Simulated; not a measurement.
Migration of Mg in AlAs

These are results of DFT PBEsol, scalar-relativistic, plane waves, PAW, not measurements. Settings: 420 eV cutoff, 2×2×2 k-mesh, Gaussian smearing of 0.02 eV, no spin polarisation.

In a supercell of 16 host sites with charge +2, interstitial Mg hops to an equivalent place, moving 4.01 Å between the relaxed ends. Climbing-image nudged elastic band at fixed cell with images 0 (start) to 6 (end), the path measured over all atoms, converged to 0.05 eV/Å; the order of the saddle wasn't checked, and the small cell leaves errors of about a tenth of an eV.

Start:

```
CELL_PARAMETERS angstrom
0.00000 5.67580 -5.67580
5.67580 5.67580 0.00000
5.67580 0.00000 -5.67580
ATOMIC_POSITIONS crystal
Al 0.49190 0.01115 0.49191
Al 0.50190 0.50112 0.50180
Al 0.01136 0.01121 0.49176
Al 0.01138 0.49181 0.49170
Al 0.49177 0.01120 0.01133
Al 0.49172 0.49184 0.01135
Al 0.00135 0.00176 0.00140
Al 0.01141 0.49169 0.01139
As 0.12496 0.12492 0.12495
As 0.12492 0.63144 0.12491
As 0.63108 0.12501 0.12505
As 0.62470 0.62476 0.13195
As 0.12504 0.12499 0.63112
As 0.13204 0.62473 0.62467
As 0.62493 0.13135 0.62493
As 0.62486 0.62490 0.62487
Mg 0.75208 0.75093 0.75192
```

Atom 17 jumps to (5.692, 8.531, -5.699) Å.

Question: Give the energy along the band and the structure at its top.

Answer:
```csv
image,path (Å),E − E(0) (eV),Mg x (Å),Mg y (Å),Mg z (Å),force on Mg (eV/Å)
0,0.00,0.000,8.530,8.531,-8.536,0.02
1,0.86,0.321,8.223,8.808,-8.224,0.92
2,1.71,0.949,7.723,9.276,-7.724,0.02
3,2.80,0.521,7.189,9.807,-7.190,0.14
4,3.90,0.757,6.750,9.638,-6.750,0.49
5,4.99,0.636,6.145,8.996,-6.146,1.02
6,6.08,0.000,5.692,8.531,-5.699,0.02
```

Barrier 0.95 eV. Image 2:
```
CELL_PARAMETERS angstrom
0.00000 5.67580 -5.67580
5.67580 5.67580 0.00000
5.67580 0.00000 -5.67580
ATOMIC_POSITIONS crystal
Al 0.45759 0.01595 0.50665
Al 0.51426 0.51410 0.45406
Al 0.01626 0.01607 0.50475
Al 0.01610 0.45740 0.50667
Al 0.49727 0.00584 0.99757
Al 0.49639 0.49627 0.99903
Al 0.98207 0.98196 0.05096
Al 0.00599 0.49713 0.99758
As 0.12433 0.12418 0.13763
As 0.12353 0.61043 0.13948
As 0.61055 0.12341 0.13945
As 0.63722 0.63707 0.08613
As 0.10340 0.10321 0.68436
As 0.14242 0.61659 0.62026
As 0.61678 0.14226 0.62024
As 0.61595 0.61580 0.62198
Mg 0.81729 0.81710 0.54355
```

Cost: 1 run of about 15 core-minutes, on Arm Neoverse V2 (shared hosts).